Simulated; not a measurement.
## Field gradients at the nuclei in SiO2

The cell is an entry of the Crystallography Open Database (COD; perhaps a calculated or model structure) whose atoms were relaxed with PBE, the cell held.

Space group Ima2 (No. 46); a = 10.2170, b = 7.9579, c = 4.9565 Å.

| site | Wyckoff | site symmetry | x | y | z |
| --- | --- | --- | --- | --- | --- |
| Si | 8c | 1 | 0.8972 | 0.3580 | 0.5002 |
| O5 | 8c | 1 | 0.9194 | 0.1911 | 0.3153 |
| O9 | 4b | m.. | 0.7500 | 0.4317 | 0.4544 |
| O11 | 4a | ..2 | 0.5000 | 0.0000 | 0.9093 |

One atom of each set is listed; the run and its k-mesh use a cell of 12 atoms with edges of 6.93, 6.93, 6.93 Å.

Method: Kohn–Sham DFT, PBE, plane waves and PAW (field gradients read without the response of the frozen cores, which leaves them typically 4 to 6 % off), scalar-relativistic, 420 eV cutoff, Γ-centred 5×5×5 k-points, Fermi–Dirac smearing 0.02 eV.

C_Q = eQV_zz/h, which is 24.18 MHz for Q = 1 b and V_zz = 10²¹ V/m²; η = (V_xx − V_yy)/V_zz.

¹⁷O: I = 5/2, Q = -25.58 mb. Nuclear quadrupole moments: year-2017 set (Pyykkö).

Problem. Give the quadrupolar parameters of the distinct sites.

Solution. 

| site | atoms | first shell | V_xx, V_yy, V_zz (10²¹ V/m²) | η | C_Q (MHz) |
| --- | --- | --- | --- | --- | --- |
| Si | 4 | 4 O at 1.61–1.63 Å | 0.062, 0.56, -0.62 | 0.80 | – |
| O5 | 4 | 2 Si at 1.63 Å, angle 136° | -3.10, -6.04, 9.14 | 0.32 | -5.65 |
| O9 | 2 | 2 Si at 1.63 Å, angle 135° | -2.91, -5.99, 8.89 | 0.35 | -5.50 |
| O11 | 2 | 2 Si at 1.61 Å, angle 147° | -4.05, -5.76, 9.81 | 0.17 | -6.07 |

At O5, O9 and O11 V_zz runs parallel to the line that joins its two neighbours (within 1°) in each case.

Si has no stable isotope with a ground-state quadrupole moment in the table, so no C_Q is given.

Run time: the run behind this (12 atoms in its input) took 37 s of wall time on one thread of AMD EPYC 9R14 (Zen 4), with a peak memory of 0.58 GiB. The command was `dft run input.yaml --threads 1 --pin off --max-ram 3072MiB --backend cpu --events-out ev --progress --plain --runs-dir out`. The host was shared with other jobs. The program was a development build.
